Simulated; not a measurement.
A 16-atom cell of Cs₂SbF₅ (Cmcm) from a materials database at its r2SCAN geometry, run at 2 levels of theory. No spin polarisation and no zero-point or thermal motion.

The r2SCAN input:
```yaml
crystal:
  lattice:
    - [3.3207362199, -7.1620096288, 0.0]
    - [3.3207362199, 7.1620096288, 0.0]
    - [0.0, 0.0, 7.1648450245]
  atoms:
    - { symbol: Cs, position: [0.2401376336, 0.7598623664, 0.25] }
    - { symbol: Cs, position: [0.7598623664, 0.2401376336, 0.75] }
    - { symbol: Cs, position: [0.5586209384, 0.4413790616, 0.25] }
    - { symbol: Cs, position: [0.4413790616, 0.5586209384, 0.75] }
    - { symbol: Sb, position: [0.9110421854, 0.0889578146, 0.25] }
    - { symbol: Sb, position: [0.0889578146, 0.9110421854, 0.75] }
    - { symbol: F, position: [0.1077438004, 0.3383466248, 0.0509643032] }
    - { symbol: F, position: [0.8922561996, 0.6616533752, 0.9490356968] }
    - { symbol: F, position: [0.8922561996, 0.6616533752, 0.5509643032] }
    - { symbol: F, position: [0.6616533752, 0.8922561996, 0.4490356968] }
    - { symbol: F, position: [0.1077438004, 0.3383466248, 0.4490356968] }
    - { symbol: F, position: [0.3383466248, 0.1077438004, 0.5509643032] }
    - { symbol: F, position: [0.3383466248, 0.1077438004, 0.9490356968] }
    - { symbol: F, position: [0.6616533752, 0.8922561996, 0.0509643032] }
    - { symbol: F, position: [0.7736883252, 0.2263116748, 0.25] }
    - { symbol: F, position: [0.2263116748, 0.7736883252, 0.75] }
kpoints:
  mp_grid: { grid: [4, 4, 4] }
  band_path:
    path:
      - [0.0, 0.0, 0.0]
      - [-0.5, 0.5, 0.0]
      - [-0.3037451112, 0.6962548888, 0.0]
      - [0.3037451112, 0.3037451112, 0.0]
      - [0.0, 0.0, 0.5]
      - [0.3037451112, 0.3037451112, 0.5]
      - [-0.3037451112, 0.6962548888, 0.5]
      - [-0.5, 0.5, 0.5]
      - [0.0, 0.5, 0.0]
      - [-0.5, -0.5, 0.21875]
      - [-0.5, 0.5, 0.2]
    npoints: 1
hamiltonian:
  xc: r2scan
scf:
  occupations: { method: fixed }
  n_extra_bands: 8
output:
  forces: true
  stress: true
  eigenvalues: true
```

Main results, then, where recorded, the levels near the gap in eV from the Fermi energy (columns number the bands from 0), one row a point of the path (Γ, Y, C₀, Σ₀, Z, A₀, E₀, T, S, T–Y (0.56), T–Y (0.60)):
```
Crystal: 16 atoms, lattice volume = 340.805 Å³
Symmetry: 8 space group operations
Space group: Cmcm (ITA 63)
```
```
Basis set: ecut = 500 eV, 8665 PW (Γ)
k-points: 21 of 64
SCF 1 converged in 8 iterations: F = -43855.921589 eV  dr2 = 2.44e-8
Free energy (F): -43855.921589 eV
Fermi energy:    3.618199 eV
--- Forces (eV/Å), atoms counted from 1 ---
  atom   1  Cs      0.00000    -0.00046      0.00000
  atom   2  Cs      0.00000      0.00046      0.00000
  atom   3  Cs      0.00000      0.00136      0.00000
  atom   4  Cs      0.00000    -0.00136      0.00000
  atom   5  Sb      0.00000    -0.00214      0.00000
  atom   6  Sb      0.00000      0.00214      0.00000
  atom   7  F       0.00049      0.00070    -0.00102
  atom   8  F     -0.00049    -0.00070      0.00102
  atom   9  F     -0.00049    -0.00070    -0.00102
  atom  10  F     -0.00049      0.00070      0.00102
  atom  11  F       0.00049      0.00070      0.00102
  atom  12  F       0.00049    -0.00070    -0.00102
  atom  13  F       0.00049    -0.00070      0.00102
  atom  14  F     -0.00049      0.00070    -0.00102
  atom  15  F       0.00000      0.00041      0.00000
  atom  16  F       0.00000    -0.00041      0.00000
--- Stress (GPa, compression-positive) ---
        0.029134       0.000000       0.000000
        0.000000       0.022436       0.000000
        0.000000       0.000000       0.022018
  P = ⅓ Tr σ = 0.0245 GPa (0.245 kbar)
```
```tsv
band_65	band_66	band_67	band_68	band_69	band_70
-2.177	-0.373	0.000	5.786	5.805	5.830
-2.124	-0.179	-0.059	5.483	5.618	6.035
-2.174	-0.089	-0.054	5.567	5.755	6.082
-2.174	-0.089	-0.054	5.567	5.755	6.082
-2.277	-0.129	-0.129	5.740	5.740	6.457
-2.183	-0.099	-0.099	5.968	5.968	6.184
-2.183	-0.099	-0.099	5.968	5.968	6.184
-2.289	-0.107	-0.107	5.610	5.610	6.337
-2.187	-0.092	-0.044	5.590	5.613	6.183
-2.168	-0.158	-0.071	5.389	5.991	6.015
-2.161	-0.161	-0.069	5.390	5.946	6.024
```

The r2SCAN gap is indirect, 5.39 eV (Γ to T–Y (0.56 of the way from T)), below the direct gap of 5.46 eV at T–Y (0.60 of the way from T).

Q: In the first input these blocks are replaced (the band path and keys that only write files left aside):
```yaml
kpoints:
  mp_grid: { grid: [4, 4, 2] }
hamiltonian:
  xc: hse06
```
What comes out?

A:
```
Basis set: ecut = 420 eV, 6651 PW (Γ)
k-points: 14 of 32
SCF 1 stopped early in 2 iterations: F = -43749.813471 eV  dr2 = 1.21e-3
Exchange kernel: α = 0.2500, screened, ω = 0.2079 Å⁻¹, Wigner–Seitz truncation, v(0) = 1038.1265 eV·Å³, q-mesh 4×4×2
SCF 2 stopped early in 7 iterations: F = -43775.886679 eV  dr2 = 1.13e-5
hybrid outer 1: dexx = +4.741e-2 eV, tail = 2.07e-4 eV
SCF 3 converged in 5 iterations: F = -43775.886809 eV  dr2 = 8.74e-9
hybrid outer 2: dexx = +3.268e-6 eV, tail = 6.98e-8 eV, Δε = 7.23e-3 eV, ΔF = 2.17e-2 eV/Å
SCF 4 converged in 2 iterations: F = -43775.886809 eV  dr2 = 8.26e-10
hybrid outer 3: dexx = +1.745e-9 eV, tail = 1.93e-9 eV, Δε = 7.42e-5 eV, ΔF = 2.91e-4 eV/Å
Free energy (F): -43775.886809 eV
Fermi energy:    3.050962 eV
--- Forces (eV/Å), atoms counted from 1 ---
  atom   1  Cs      0.00000    -0.01113      0.00000
  atom   2  Cs      0.00000      0.01113      0.00000
  atom   3  Cs      0.00000    -0.03715      0.00000
  atom   4  Cs      0.00000      0.03715      0.00000
  atom   5  Sb      0.00000      0.31343      0.00000
  atom   6  Sb      0.00000    -0.31343      0.00000
  atom   7  F     -0.04971    -0.04038      0.03100
  atom   8  F       0.04971      0.04038    -0.03100
  atom   9  F       0.04971      0.04038      0.03100
  atom  10  F       0.04971    -0.04038    -0.03100
  atom  11  F     -0.04971    -0.04038    -0.03100
  atom  12  F     -0.04971      0.04038      0.03100
  atom  13  F     -0.04971      0.04038    -0.03100
  atom  14  F       0.04971    -0.04038      0.03100
  atom  15  F       0.00000    -0.14174      0.00000
  atom  16  F       0.00000      0.14174      0.00000
--- Stress (GPa, compression-positive) ---
        0.661302       0.000000       0.000000
        0.000000       0.696278       0.000000
        0.000000       0.000000       0.630587
  P = ⅓ Tr σ = 0.6627 GPa (6.627 kbar)
```
```tsv
band_65	band_66	band_67	band_68	band_69	band_70
-2.679	-0.414	0.000	6.605	6.630	6.653
-2.629	-0.224	-0.054	6.259	6.433	6.872
-2.691	-0.115	-0.055	6.375	6.511	6.897
-2.691	-0.115	-0.055	6.375	6.511	6.897
-2.797	-0.147	-0.147	6.545	6.545	7.277
-2.686	-0.117	-0.117	6.783	6.783	6.992
-2.686	-0.117	-0.117	6.783	6.783	6.992
-2.791	-0.122	-0.122	6.397	6.397	7.153
-2.704	-0.115	-0.046	6.360	6.399	7.015
-2.676	-0.194	-0.070	6.168	6.814	6.842
-2.669	-0.199	-0.067	6.169	6.767	6.854
```
With HSE06 the valence top lies at Γ and the conduction bottom at T–Y (0.56 of the way from T), 6.17 eV higher; the smallest vertical gap, at T–Y (0.60 of the way from T), is 6.24 eV. With the atoms held, the mean pressure is +0.7 GPa (compression positive). The stress of a hybrid is loosely converged here.

Small level splittings and stresses of the hybrids carry the error of their coarser meshes.

Totals of different functionals can't be compared.

No spin-orbit coupling is included; it can move band edges with weight on the heavy atoms by tenths of an eV.

The meshes of the hybrids are coarse, so their gaps aren't converged to the digits shown.

Run times: 5 timed runs behind this (inputs of 16 atoms) took 8.8 s to 3.3 min of wall time each (median 44 s), on one NVIDIA H100 GPU, with 2 threads of AMD EPYC 7R13 (Zen 3). For example: r2SCAN single point, 8.8 s; r2SCAN relaxation, 44 s; HSE06 single point, 3.3 min. Each time covers all that its run computed. The hosts were shared, and the program was a development build.
